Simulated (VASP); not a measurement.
# Si11C12 (a cell with a defect) in VASP: a series of runs, part 3 of 4

VASP 6.6.1. The steps go on from the part before.

### 4 Single point, PBEsol, collinear spin, ferromagnetic start

INCAR reads:

```
SYSTEM = Si11C12
PREC     = Accurate       ! precision mode
ENCUT    = 450            ! plane-wave cutoff, eV
EDIFF    = 1E-5           ! SCF threshold, eV
ISMEAR   = 0              ! smearing method
SIGMA    = 0.03           ! smearing width, eV
LREAL    = Auto         
LASPH    = .True.         ! aspherical terms in the spheres
NELM     = 120            ! most SCF steps
ALGO     = Normal         ! electronic algorithm
ISIF     = 2              ! what is computed and relaxed
LWAVE    = .False.        ! write WAVECAR
LCHARG   = .False.        ! write CHGCAR
ISPIN    = 2              ! spin polarisation
MAGMOM   = 0 0 0 0 0 0 0 0 0 0 0 0.25 0.25 0.25 0 0 0 0 0 0.25 0 0 0 ! initial moments
LORBIT   = 11             ! projections on sites
GGA      = PS             ! functional
NELECT   = 93.0         
KPAR     = 4
```

KPOINTS reads:

```
regular mesh
0
Gamma
  2 3 3
  0 0 0
```

POSCAR reads:

```
Si11C12
1.0
    0.0000000000      6.5370000000      6.5370000000
    4.3580000000      0.0000000000      4.3580000000
    4.3580000000      4.3580000000      0.0000000000
Si C
11 12
Direct
    0.0000000000      0.0000000000      0.5000000000
    0.0000000000      0.5000000000      0.0000000000
    0.0000000000      0.5000000000      0.5000000000
    0.3333330000      0.0000000000      0.0000000000
    0.3333330000      0.0000000000      0.5000000000
    0.3333330000      0.5000000000      0.0000000000
    0.3333330000      0.5000000000      0.5000000000
    0.6666670000      0.0000000000      0.0000000000
    0.6666670000      0.0000000000      0.5000000000
    0.6666670000      0.5000000000      0.0000000000
    0.6666670000      0.5000000000      0.5000000000
    0.0833333333      0.1250000000      0.1250000000
    0.0833333333      0.1250000000      0.6250000000
    0.0833333333      0.6250000000      0.1250000000
    0.0833333333      0.6250000000      0.6250000000
    0.4166663333      0.1250000000      0.1250000000
    0.4166663333      0.1250000000      0.6250000000
    0.4166663333      0.6250000000      0.1250000000
    0.4166663333      0.6250000000      0.6250000000
    0.7500003333      0.1250000000      0.1250000000
    0.7500003333      0.1250000000      0.6250000000
    0.7500003333      0.6250000000      0.1250000000
    0.7500003333      0.6250000000      0.6250000000
```

Potentials or basis: VASP PAW PBE potentials, release 64 (Si, C).

Started as:

```console
cat potpaw_PBE.64/Si/POTCAR potpaw_PBE.64/C/POTCAR > POTCAR
mpirun -np 4 vasp_std > vasp.out
```

OUTCAR:

```text
SYSTEM = Si11C12
   PREC = Accurate
   ENCUT = 450
   EDIFF = 1E-5
   ISMEAR = 0
   LREAL = Auto
   LASPH = .True.
   NELM = 120
   ISIF = 2
   ISPIN = 2
   LORBIT = 11
   GGA = PS
   NELECT = 93.0

 ion  position               nearest neighbor table
   1  0.000  0.000  0.500-  21 1.89  13 1.89  15 1.89  12 1.89   5 3.08   9 3.08   8 3.08  11 3.08
                             4 3.08   7 3.08   3 3.08   2 3.08   3 3.08   2 3.08
   2  0.000  0.500  0.000-  22 1.89  14 1.89  15 1.89  12 1.89   6 3.08  10 3.08   8 3.08  11 3.08
                             7 3.08   4 3.08   3 3.08   3 3.08   1 3.08   1 3.08
   3  0.000  0.500  0.500-  23 1.89  15 1.89  13 1.89  14 1.89   7 3.08  11 3.08  10 3.08   9 3.08
                             6 3.08   5 3.08   2 3.08   1 3.08   1 3.08   2 3.08
   4  0.333  0.000  0.000-  12 1.89  16 1.89  17 1.89  18 1.89   1 3.08   2 3.08   5 3.08   6 3.08
                             5 3.08   7 3.08   6 3.08   7 3.08   9 3.08  10 3.08   8 3.08
   5  0.333  0.000  0.500-  13 1.89  17 1.89  16 1.89  19 1.89   1 3.08   3 3.08   4 3.08   7 3.08
                             4 3.08   6 3.08   6 3.08   7 3.08   8 3.08  11 3.08   9 3.08
   6  0.333  0.500  0.000-  14 1.89  18 1.89  16 1.89  19 1.89   2 3.08   3 3.08   4 3.08   7 3.08
                             5 3.08   7 3.08   4 3.08   5 3.08  11 3.08   8 3.08  10 3.08
   7  0.333  0.500  0.500-  15 1.89  19 1.89  18 1.89  17 1.89   3 3.08   2 3.08   1 3.08   5 3.08
                             6 3.08   4 3.08   6 3.08   4 3.08   5 3.08  10 3.08   9 3.08  11 3.08
   8  0.667  0.000  0.000-  20 1.89  21 1.89  22 1.89  16 1.89   1 3.08   2 3.08   9 3.08   9 3.08
                            11 3.08  10 3.08  10 3.08  11 3.08   5 3.08   6 3.08   4 3.08
   9  0.667  0.000  0.500-  21 1.89  20 1.89  23 1.89  17 1.89   1 3.08   3 3.08  11 3.08   8 3.08
                            10 3.08   8 3.08  10 3.08  11 3.08   7 3.08   4 3.08   5 3.08
  10  0.667  0.500  0.000-  22 1.89  20 1.89  23 1.89  18 1.89   2 3.08   3 3.08  11 3.08   8 3.08
                             9 3.08  11 3.08   8 3.08   9 3.08   7 3.08   4 3.08   6 3.08
  11  0.667  0.500  0.500-  23 1.89  22 1.89  21 1.89  19 1.89   3 3.08   2 3.08   1 3.08   9 3.08
                             8 3.08  10 3.08  10 3.08   8 3.08   9 3.08   5 3.08   6 3.08   7 3.08
  12  0.083  0.125  0.125-   4 1.89   2 1.89   1 1.89
  13  0.083  0.125  0.625-   5 1.89   1 1.89   3 1.89
  14  0.083  0.625  0.125-   6 1.89   2 1.89   3 1.89
  15  0.083  0.625  0.625-   7 1.89   3 1.89   1 1.89   2 1.89
  16  0.417  0.125  0.125-   4 1.89   5 1.89   6 1.89   8 1.89
  17  0.417  0.125  0.625-   5 1.89   4 1.89   7 1.89   9 1.89
  18  0.417  0.625  0.125-   6 1.89   4 1.89   7 1.89  10 1.89
  19  0.417  0.625  0.625-   7 1.89   6 1.89   5 1.89  11 1.89
  20  0.750  0.125  0.125-   8 1.89   9 1.89  10 1.89
  21  0.750  0.125  0.625-   1 1.89   9 1.89   8 1.89  11 1.89
  22  0.750  0.625  0.125-   2 1.89  10 1.89   8 1.89  11 1.89
  23  0.750  0.625  0.625-   3 1.89  11 1.89  10 1.89   9 1.89

  LATTYP: Found a face centered orthorhombic cell.
 ALAT       =     6.1631427048
 B/A-ratio  =     1.7320508076
 C/A-ratio  =     2.4494897428

  Lattice vectors:

 A1 = (   0.0000000000,   6.5370000000,   6.5370000000)
 A2 = (  -4.3580000000,   2.1790000000,   6.5370000000)
 A3 = (   4.3580000000,   0.0000000000,   4.3580000000)

Analysis of symmetry for initial positions (statically):
=====================================================================
 Subroutine PRICEL returns:
 Original cell was already a primitive cell.

 Routine SETGRP: Setting up the symmetry group for a
 face centered orthorhombic supercell.

 Subroutine GETGRP returns: Found  2 space group operations
 (whereof  2 operations were pure point group operations)
 out of a pool of  8 trial point group operations.

The static configuration has the point symmetry C_1h.

Analysis of symmetry for dynamics (positions and initial velocities):
=====================================================================
 Subroutine PRICEL returns:
[... 176 lines left out ...]
   GGA     = PS    functional components
   LHFCALC =     F    Hartree Fock is set to
   AEXX    =    0.0000 exact exchange contribution
   IVDW    =     0    specifies the selected vdW correction
   LEPSILON=     F    determine dielectric tensor
   LRPA    =     F    only Hartree local field effects (RPA)
 spin polarized calculation
 Gauss-broadening in eV      SIGMA  =   0.03
  energy-cutoff  :      450.00
  volume of cell :      248.30
 maximum number of plane-waves:      5443
 NGX is ok and might be reduce to    64
   NGX = 31   NGY = 21   NGZ = 21

 number of electron      93.0000005 magnetization       1.0356170

 Free energy of the ion-electron system (eV)
  ---------------------------------------------------
  ext. energy  EPLUGINS =         0.00000000
  ---------------------------------------------------
  free energy    TOTEN  =      -169.35304095 eV

  energy without entropy =     -169.35156638  energy(sigma->0) =     -169.35230366

 E-fermi :   8.0917     XC(G=0): -11.3049

 val. band max:        8.0211625960   @ k =   0.5000   0.0000   0.0000
 cond. band min:       8.1006897712   @ k =   0.5000  -0.3333   0.3333
 fundamental gap:      0.0795271752
 Fermi energy:         8.0916960140

 spin component 1

 k-point     1 :       0.0000    0.0000    0.0000
  band No.  band energies     occupation
      1      -8.1051      1.00000
      2      -6.1113      1.00000
      3      -5.7936      1.00000
      4      -4.6750      1.00000
      5      -4.6266      1.00000
      6      -4.5237      1.00000
[... 477 lines left out ...]
     57      12.9196      0.00000
     58      13.1454      0.00000
 Fermi energy:         8.0916960140

 spin component 2

 k-point     1 :       0.0000    0.0000    0.0000
  band No.  band energies     occupation
      1      -8.0681      1.00000
      2      -6.0810      1.00000
      3      -5.7409      1.00000
      4      -4.6367      1.00000
      5      -4.5948      1.00000
      6      -4.4906      1.00000
[... 477 lines left out ...]
     57      12.9898      0.00000
     58      13.1919      0.00000
 [bands above 58 left out]

------------------------ aborting loop because EDIFF is reached ----------------------------------------

  FORCE on cell =-STRESS in cart. coord.  units (eV):
  Direction    XX          YY          ZZ          XY          YZ          ZX
  --------------------------------------------------------------------------------------
  -------------------------------------------------------------------------------------
  Total        7.9024305      7.6781450      7.6781450     -1.4009868      1.1513691     -1.4009898
  in kB       50.9903902     49.5431890     49.5431890     -9.0398596      7.4292027     -9.0398791
  external PRESSURE =      50.0255894 kB  Pullay stress =       0.0000000 kB

 VOLUME and BASIS-vectors are now :
 -----------------------------------------------------------------------------
  energy-cutoff  :      450.00
  volume of cell :      248.30
      direct lattice vectors                 reciprocal lattice vectors
     0.000000000  6.537000000  6.537000000    -0.076487685  0.076487685  0.076487685
     4.358000000  0.000000000  4.358000000     0.114731528 -0.114731528  0.114731528
     4.358000000  4.358000000  0.000000000     0.114731528  0.114731528 -0.114731528

 POSITION                                       TOTAL-FORCE (eV/Angst)
 -----------------------------------------------------------------------------------
      2.17900      2.17900      0.00000         0.030018      0.019252     -0.102868
      2.17900      0.00000      2.17900         0.030018     -0.102868      0.019252
      4.35800      2.17900      2.17900         0.073710     -0.004441     -0.004441
      0.00000      2.17900      2.17900         0.190057     -0.683212     -0.683212
      2.17900      4.35800      2.17900         0.667985     -0.193609     -0.628430
      2.17900      2.17900      4.35800         0.667985     -0.628430     -0.193609
[... 15 lines left out ...]
      3.26850      5.44750      7.62650         0.093697     -0.224589     -0.129037
      5.44750      7.62650      7.62650         0.270411     -0.139173     -0.139173
 -----------------------------------------------------------------------------------
    total drift:                               -0.005392      0.000248      0.000249

  FREE ENERGIE OF THE ION-ELECTRON SYSTEM (eV)
  ---------------------------------------------------
  free  energy   TOTEN  =      -169.3530409476 eV

  energy  without entropy=     -169.3515663771  energy(sigma->0) =     -169.35230366

 total charge

# of ion       s       p       d       tot
------------------------------------------
    1        0.712   0.979   0.000   1.691
    2        0.712   0.979   0.000   1.691
    3        0.712   0.979   0.000   1.691
    4        0.714   0.983   0.000   1.697
    5        0.712   0.982   0.000   1.695
    6        0.712   0.982   0.000   1.695
[... 15 lines left out ...]
   22        0.837   1.710   0.000   2.547
   23        0.837   1.710   0.000   2.547
--------------------------------------------------
tot         18.034  30.586   0.000  48.620

 magnetization (x)

# of ion       s       p       d       tot
------------------------------------------
    1       -0.000  -0.000   0.000  -0.001
    2       -0.000  -0.000   0.000  -0.001
    3       -0.001  -0.002   0.000  -0.002
    4        0.001   0.006   0.000   0.007
    5        0.000   0.001   0.000   0.002
    6        0.000   0.001   0.000   0.002
[... 15 lines left out ...]
   22       -0.000   0.004   0.000   0.004
   23       -0.000   0.002   0.000   0.002
--------------------------------------------------
tot          0.051   0.480   0.000   0.532
```

It took 1.8 min on 4 MPI ranks of Intel Xeon 6975P-C (Granite Rapids), shared host; peak memory 0.5 GiB.

What came out:

* Free energy: -169.3530 eV
* Largest force: 1.785 eV/Å
* Band gap on the k mesh: none (metal or under the smearing width)
* Net moment: 1.04 μB per cell
* Site moments: Si -0.00, +0.01, +0.00, -0.01; C +0.04, +0.08, +0.00, +0.03, +0.02, +0.26 μB
* Valence electrons inside the program's atomic spheres: Si 1.69, 1.70; C 2.40, 2.54, 2.55, 2.41

Forces in eV/Å, atoms in the order of the input:
```
Si   0.030  0.019 -0.103
Si   0.030 -0.103  0.019
Si   0.074 -0.004 -0.004
Si   0.190 -0.683 -0.683
Si   0.668 -0.194 -0.628
Si   0.668 -0.628 -0.194
Si   0.143 -0.185 -0.185
Si  -0.039  0.910  0.910
Si  -0.824 -0.026  0.855
Si  -0.824  0.855 -0.026
Si  -0.185  0.145  0.145
C    0.824  0.874  0.874
C   -0.894 -0.809  0.870
C   -0.894  0.870 -0.809
C   -0.027  0.024  0.024
C   -0.281  0.232  0.232
C    0.024  0.063  0.043
C    0.024  0.043  0.063
C   -0.194  0.119  0.119
C    1.030 -1.031 -1.031
C    0.094 -0.129 -0.225
C    0.094 -0.225 -0.129
C    0.270 -0.139 -0.139
```

Caveat: the k mesh is coarse (spacing up to 0.42 Å⁻¹), so the values aren't converged; the cell is charged against a uniform background, so pressure and absolute levels hang on convention; the cutoff is under 1.25 times the usual one of these potentials, so pressure, stress and relaxed cells hold a basis-set (Pulay) error; the PAW data sets were made with another functional, which shifts forces and pressure a little.

(Part 3 of 4 ends here.)
